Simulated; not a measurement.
# InTe: LAPW beside PAW, part 2 of 2

Does the method matter for InTe? The same cell, functional and mesh are run with LAPW, all electrons, frozen-core PAW and datasets made for this crystal.

DFT PBE; a database cell (COD). «Crystal datasets» are all-electron PAW datasets made for this crystal. The steps go on from the part before.

## 3. Frozen-core PAW

Input file input.yaml:

```yaml
crystal:
  lattice:
    - [3.61, 0.0, 0.0]
    - [0.0, 3.61, 0.0]
    - [0.0, 0.0, 3.61]
  atoms:
    - { symbol: In, position: [0.0, 0.0, 0.0] }
    - { symbol: Te, position: [0.5, 0.5, 0.5] }
kpoints:
  mp_grid: { grid: [10, 10, 10] }
  band_path:
    path:
      - [0.0, 0.0, 0.0]
      - [0.0, 0.5, 0.0]
      - [0.5, 0.5, 0.0]
      - [0.0, 0.0, 0.0]
      - [0.5, 0.5, 0.5]
      - [0.0, 0.5, 0.0]
      - [0.5, 0.5, 0.5]
      - [0.5, 0.5, 0.0]
    npoints: 14
scf:
  occupations: { method: fermi_dirac, width: 0.05 }
hamiltonian:
  xc: pbe
  pseudopotentials: { kind: paw }
output:
  forces: true
  stress: true
  eigenvalues: true
  efg: { contact_densities: true }
  populations: true
  bader: true
  dos: { projected: true, de: 0.2, e_range: [-14, 8] }
  write_density: true
  write_potential: true
  elf: true
  volumetric_format: npy
```

Command:

```bash
$ dft run input.yaml --threads 1 --pin off --max-ram 2048MiB --backend cpu --events-out ev --progress --plain --runs-dir out
```

What it wrote:

```text
In, Te: output.efg is read without spin–orbit coupling, which moves field gradients at and beside such atoms by some per cent and up to a factor of two; PAW files take it under magnetization.noncollinear and magnetization.spin_orbit
Engine: dft
Pseudopotentials: kind: paw
Pseudopotential: In, paw, valence charge 13, recommended cutoff 420 eV (normal)
Pseudopotential: Te, paw, valence charge 16, recommended cutoff 420 eV (normal)
Functional definition: PBE
  parameter kappa = 0.804
  parameter beta = 0.06672455060314922
  exchange = pbe_x(kappa = kappa, mu = beta*pi^2/3)
  correlation = pbe_c(beta = beta)
Crystal: 2 atoms, lattice volume = 47.046 Å³
Basis set: ecut = 420 eV, 925 PW (Γ), exchange–correlation on 50×50×50 points (8 copies of the dense FFT grid, shifted against one another)
Bands: 19, of which v1, the nominal top of the filled ones, is band 15 counted from 1 (14 counted from 0)
Symmetry: 48 space group operations
Space group: Pm-3m (ITA 221), of the structure as read, at distance tolerance 3.6e-5 Å
k-points: 56 of 1000
Non-local potential: In, projectors of the file, l = 0: 2, l = 1: 2, l = 2: 2, l = 3: 2
Non-local potential: Te, projectors of the file, l = 0: 2, l = 1: 2, l = 2: 2, l = 3: 2
PAW form: soft (Blöchl's): semilocal exchange-correlation on the pseudo side does not see the compensation charge
PAW one-centre angular grid: In, 590 points (default); XC on 64 Gauss nodes
PAW one-centre angular grid: Te, 590 points (default); XC on 64 Gauss nodes
Initial density: superposition of atomic densities (neutral atoms: chi_scale 0, normalization atom), corrected by the library's trained network
Initial wavefunctions: pseudopotential atomic-orbital guess
Functional: x = pbe(κ = 0.804, μ = 0.2195149727645171), c = pbe(β = 0.06672455060314922)
SCF iter   1: F=—  HF=-12577.565300 eV  |F-HF|=—  |Δ(HF+E_count)|=         —  Δρ=1.77e-3  dr2=3.12e-3  ethr=1.77e-3  ⟨swp⟩=6.4  Hψ=5626  notcnv=0
preconditioner: auto → Kerker (q_TF=auto, 2.517 Å⁻¹)  [metal: Δε(μ)=0.059 eV  Ē_g=14.910 eV  σ=0.050 eV  W_gap=0.28  n_scr=18 (ndim 8)  ℏωp=23.6 eV  f_vac=0.000  D(μ)=1.37/eV (n_scr^D=6)]
SCF iter   2: F=—  HF=-12577.563670 eV  |F-HF|=—  |Δ(HF+E_count)|=   1.63e-3  Δρ=1.03e-3  dr2=9.60e-4  ethr=1.08e-5  ⟨swp⟩=2.0  Hψ=2170  notcnv=0
SCF iter   3: F=—  HF=-12577.563531 eV  |F-HF|=—  |Δ(HF+E_count)|=   1.39e-4  Δρ=4.22e-4  dr2=1.16e-4  ethr=3.31e-6  ⟨swp⟩=2.5  Hψ=1592  notcnv=0
SCF iter   4: F=—  HF=-12577.563505 eV  |F-HF|=—  |Δ(HF+E_count)|=   2.57e-5  Δρ=1.94e-4  dr2=1.24e-5  ethr=4.00e-7  ⟨swp⟩=1.9  Hψ=1158  notcnv=0
SCF iter   5: F=—  HF=-12577.563533 eV  |F-HF|=—  |Δ(HF+E_count)|=   2.77e-5  Δρ=3.44e-5  dr2=6.15e-7  ethr=4.29e-8  ⟨swp⟩=2.0  Hψ=1860  notcnv=0
SCF iter   6: F=—  HF=-12577.563533 eV  |F-HF|=—  |Δ(HF+E_count)|=   1.36e-7  Δρ=2.05e-5  dr2=1.17e-7  ethr=3.45e-10  ⟨swp⟩=10.9  Hψ=8072  notcnv=0
SCF iter   7: F=-12577.563533 eV  HF=-12577.563533 eV  |F-HF|=1.03e-9  |Δ(HF+E_count)|=   7.45e-8  Δρ=1.82e-6  dr2=1.16e-9  ethr=3.45e-10  ⟨swp⟩=8.3  Hψ=6502  notcnv=0
SCF 1 converged in 7 iterations: F = -12577.563533 eV  dr2 = 1.16e-9
NSCF: frozen V_eff on 99 k-points
SCF converged after 7 iterations
Free energy (F): -12577.563533 eV
Harris-Foulkes:  -12577.563533 eV  (|F-HF|=1.03e-9)
Internal energy: -12577.552112 eV  (E = F + TS)
E sigma→0 (E₀):  -12577.557823 eV
Entropy (-TS):   -0.011421 eV (-5.710 meV/atom)
Fermi energy:    13.135250 eV
--- Per-component energies (eV) ---
  E_band       = -182.144414
  E_kinetic    = 426.742995
  E_local      = -1887.379342  (includes V_loc(G=0)·N_el)
  E_nonlocal   = 56.725679
  E_hartree    = 1054.239915
  E_xc         = -342.654724
  E_vxc        = -207.355276  (∫ρ·V_xc dr)
  E_paw        = -8814.917288  (= ΣΔE_a)
  E_vpaw       = -679.360005  (= ΣTr[D̂ρ^β])
  E_aug_tail   = -0.000201  (compensation charges beyond the density's cutoff)
  E_ewald      = -3070.309147
  E_smearing   = -0.011421  (= −TS)
  E_closure    = -0.000000  (closes the sum)
  Σ components = -12577.563533   (vs F -12577.563533, Δ=0.00e0)
--- Forces (eV/Å), atoms counted from 1 ---
  atom   1  In    -0.00000000     0.00000000     0.00000000
  atom   2  Te     0.00000000    -0.00000000    -0.00000000
  max |Σ_I F_I| component: 1.97e-30 eV/Å
--- Stress (GPa, compression-positive) ---
       14.003202      -0.000000       0.000000
        0.000000      14.003202       0.000000
        0.000000       0.000000      14.003202
  P = ⅓ Tr σ = 14.0032 GPa (140.032 kbar)
--- PAW observables at the nuclei: V_zz in 10²¹ V/m², potentials from the cell's mean, atoms counted from 1 ---
  atom   1  In V_zz =    +0.000000   η = 0.0000   by run symmetry: forbidden
            electrostatic potential = -7943.315831 V   contact ρ = 1133076.950594 e/Å³
  atom   2  Te V_zz =    +0.000000   η = 0.0000   by run symmetry: forbidden
            electrostatic potential = -8653.184348 V   contact ρ = 1468760.672484 e/Å³
--- Band table (eV; the first three rows and the last of 56) ---
  k-point 0: bands = ["-23.8456", "-23.8456", "-23.8322", "-23.8322", "-23.8322", "-1.5727", "-1.5727", "-1.3914", "-1.3914", "-1.3914", "-0.4897", "10.6567", "11.3914", "11.3914", "11.3914", "16.9679", "16.9679", "21.9700", "21.9700"]
  k-point 1: bands = ["-23.8455", "-23.8441", "-23.8325", "-23.8325", "-23.8321", "-1.5714", "-1.5582", "-1.3992", "-1.3992", "-1.3910", "-0.3911", "9.5183", "11.5108", "11.5108", "12.1326", "17.0473", "17.6394", "21.3371", "21.3925"]
  k-point 2: bands = ["-23.8454", "-23.8403", "-23.8334", "-23.8334", "-23.8320", "-1.5681", "-1.5210", "-1.4194", "-1.4194", "-1.3900", "-0.1045", "7.9625", "11.8549", "11.8549", "12.8366", "17.2821", "18.8571", "20.0908", "20.0908"]
  k-point 55: bands = ["-23.8398", "-23.8398", "-23.8398", "-23.8222", "-23.8222", "-1.5754", "-1.5754", "-1.5754", "-1.2980", "-1.2980", "3.1798", "9.7662", "9.7662", "9.7662", "11.0580", "12.2817", "12.2817", "12.2817", "30.1641"]
--- Löwdin populations: 2 sites ---
  site symbol       q [e]
     0     In     13.1113
     1     Te     15.7970
  spilling = 0.003160 (of n_electrons = 29.000000)
--- Bader charges: 2 sites ---
  site symbol  charge [e]  shift [e]
     0     In      0.5461     0.0000
     1     Te     -0.5461     0.0000
  estimated error of the sums over rays = 3.5e-4 e
```

Wall time 17 s (1 thread of Arm Neoverse V1, shared host); peak memory 0.4 GiB.

This run gives: pressure 14.00 GPa; no gap.

```tsv
atom	Bader charge (e)	basin volume (Å³)
In1	+0.55	19.49
Te2	-0.55	27.56
```

Density in a lattice plane of the grid's cell (edges 3.61 and 3.61 Å, at 0.000 of the third edge), which holds In.

Values in e/Å³, 12 rows by 12 columns:
```
 8.91  6.23  2.43  0.65  0.22  0.11  0.09  0.11  0.22  0.65  2.43  6.23
 3.38  2.43  1.04  0.38  0.17  0.11  0.09  0.11  0.17  0.38  1.04  2.43
 0.84  0.65  0.38  0.21  0.14  0.11  0.10  0.11  0.14  0.21  0.38  0.65
 0.24  0.22  0.17  0.14  0.12  0.11  0.11  0.11  0.12  0.14  0.17  0.22
 0.11  0.11  0.11  0.11  0.11  0.11  0.12  0.11  0.11  0.11  0.11  0.11
 0.09  0.09  0.09  0.10  0.11  0.12  0.12  0.12  0.11  0.10  0.09  0.09
 0.11  0.11  0.11  0.11  0.11  0.11  0.12  0.11  0.11  0.11  0.11  0.11
 0.24  0.22  0.17  0.14  0.12  0.11  0.11  0.11  0.12  0.14  0.17  0.22
 0.84  0.65  0.38  0.21  0.14  0.11  0.10  0.11  0.14  0.21  0.38  0.65
 3.38  2.43  1.04  0.38  0.17  0.11  0.09  0.11  0.17  0.38  1.04  2.43
 8.91  6.23  2.43  0.65  0.22  0.11  0.09  0.11  0.22  0.65  2.43  6.23
12.98  8.91  3.38  0.84  0.24  0.11  0.09  0.11  0.24  0.84  3.38  8.91
```
Columns run along the first of these edges and rows up along the second, over one cell in 12 and 12 even steps from the bottom left corner. Atoms in the plane (fractional): In at (0.00, 0.00).

ELF in the same plane.

Values, 12 rows by 12 columns:
```
0.01 0.04 0.20 0.27 0.21 0.15 0.10 0.15 0.21 0.27 0.20 0.04
0.14 0.20 0.28 0.24 0.21 0.15 0.12 0.15 0.21 0.24 0.28 0.20
0.28 0.27 0.24 0.22 0.19 0.15 0.13 0.15 0.19 0.22 0.24 0.27
0.22 0.21 0.21 0.19 0.17 0.14 0.13 0.14 0.17 0.19 0.21 0.21
0.15 0.15 0.15 0.15 0.14 0.14 0.13 0.14 0.14 0.15 0.15 0.15
0.10 0.10 0.12 0.13 0.13 0.13 0.13 0.13 0.13 0.13 0.12 0.10
0.15 0.15 0.15 0.15 0.14 0.14 0.13 0.14 0.14 0.15 0.15 0.15
0.22 0.21 0.21 0.19 0.17 0.14 0.13 0.14 0.17 0.19 0.21 0.21
0.28 0.27 0.24 0.22 0.19 0.15 0.13 0.15 0.19 0.22 0.24 0.27
0.14 0.20 0.28 0.24 0.21 0.15 0.12 0.15 0.21 0.24 0.28 0.20
0.01 0.04 0.20 0.27 0.21 0.15 0.10 0.15 0.21 0.27 0.20 0.04
0.00 0.01 0.14 0.28 0.22 0.15 0.10 0.15 0.22 0.28 0.14 0.01
```
Columns run along the first of these edges and rows up along the second, over one cell in 12 and 12 even steps from the bottom left corner. Atoms in the plane (fractional): In at (0.00, 0.00).

Both are smooth fields of the valence electrons: close to the nuclei they are not physical.

Maxima of ELF outside the ion cores: 0.61 on the Te–In line, 1.3 Å from Te.

## 4. Datasets made for this crystal

Edit input.yaml of step 3 so:

```diff
@@ -20,3 +20,3 @@
       - [0.5, 0.5, 0.0]
-    npoints: 14
+    npoints: 8
 scf:
@@ -25,3 +25,3 @@
   xc: pbe
-  pseudopotentials: { kind: paw }
+  pseudopotentials: { kind: all_electron, datasets: crystal }
 output:
@@ -31,8 +31 @@
   efg: { contact_densities: true }
-  populations: true
-  bader: true
-  dos: { projected: true, de: 0.2, e_range: [-14, 8] }
-  write_density: true
-  write_potential: true
-  elf: true
-  volumetric_format: npy
```

Command:

```bash
$ dft run input.yaml --threads 1 --pin off --max-ram 2048MiB --backend cpu --events-out ev --progress --plain --runs-dir out
```

What it wrote (excerpt; [...] marks lines left out):

```text
[...]
In, Te: output.efg is read without spin–orbit coupling, which moves field gradients at and beside such atoms by some per cent and up to a factor of two; PAW files take it under magnetization.noncollinear and magnetization.spin_orbit
[...]
[... 1 set-up line as earlier in the session ...]
Pseudopotential: In, paw, valence charge 13, recommended cutoff 260 eV (normal), Koelling and Harmon's equation, gaussian nucleus
Pseudopotential: Te, paw, valence charge 16, recommended cutoff 260 eV (normal), Koelling and Harmon's equation, gaussian nucleus
[... 1 set-up line as earlier in the session ...]
[...]
Crystal: 2 atoms, lattice volume = 47.046 Å³
Basis set: ecut = 260 eV, 461 PW (Γ), exchange–correlation on 40×40×40 points (8 copies of the dense FFT grid, shifted against one another)
Bands: 14, of which v1, the nominal top of the filled ones, is band 10 counted from 1 (9 counted from 0)
[...]
        0.000000       0.000000      14.009699
  P = ⅓ Tr σ = 14.0097 GPa (140.097 kbar)
  It holds what live shells' own plane waves past their cutoff add
--- PAW observables at the nuclei: V_zz in 10²¹ V/m², potentials from the cell's mean, atoms counted from 1 ---
  atom   1  In V_zz =    -0.000000   η = 0.0000   by run symmetry: forbidden
            electrostatic potential = -7943.205975 V   contact ρ = 1133018.023636 e/Å³
  atom   2  Te V_zz =    -0.000000   η = 0.0000   by run symmetry: forbidden
            electrostatic potential = -8653.128707 V   contact ρ = 1468601.930758 e/Å³
--- Band table (eV; the first three rows and the last of 56) ---
  k-point 0: bands = ["1.6948", "1.6948", "1.8757", "1.8757", "1.8757", "2.7840", "13.9303", "14.6649", "14.6649", "14.6649", "20.2399", "20.2399", "25.2461", "25.2461"]
[...]
  guard bands above this table: 0 of the run's 14 bands, where the rule asks 2: the bands that hold charge and the lowest empty level above them stay in the table. A level can be missing at the table's top as with no guard band: raise scf.n_extra_bands
```

Wall time 12 s (1 thread of Arm Neoverse V1, shared host); peak memory 0.47 GiB.

Result: pressure 14.01 GPa.

```tsv
atom	contact density (e/Å³)
In1	1133018
Te2	1468602
```

## 5. Side by side

```
          method  pressure (GPa)  SCF cycles, all passes
            LAPW           14.01                       9
             PAW           14.00                       7
crystal datasets           14.01                       8
```

## 6. What came out

This closing draws on all 2 parts.

| quantity | value |
| --- | --- |
| pressure | LAPW 14.01, PAW 14.00, crystal datasets 14.01 GPa |
| gap (LAPW) | none |
| Bader charges (PAW) | In1 +0.55, Te2 -0.55 e |
| highest ELF (PAW) | 0.61, 1.27 Å from Te |

**Reading.** At this geometry the cell is under compression of 14.0 GPa, so it would expand if let go. With 45 electrons in the bands of a cell, and no spin, a band must be partly filled: it is a metal at this level. Within 0.3 eV of the Fermi level the largest projected share is Te 5p (63 %). The projection holds only the free atom's occupied shells (In 5s, In 5p, Te 5s, Te 5p in this range). PAW lies less than 0.01 GPa from LAPW in pressure. Spin-orbit coupling is left out, though the cell holds Te; in elements this heavy it can shift bands and gaps by tenths of an eV.
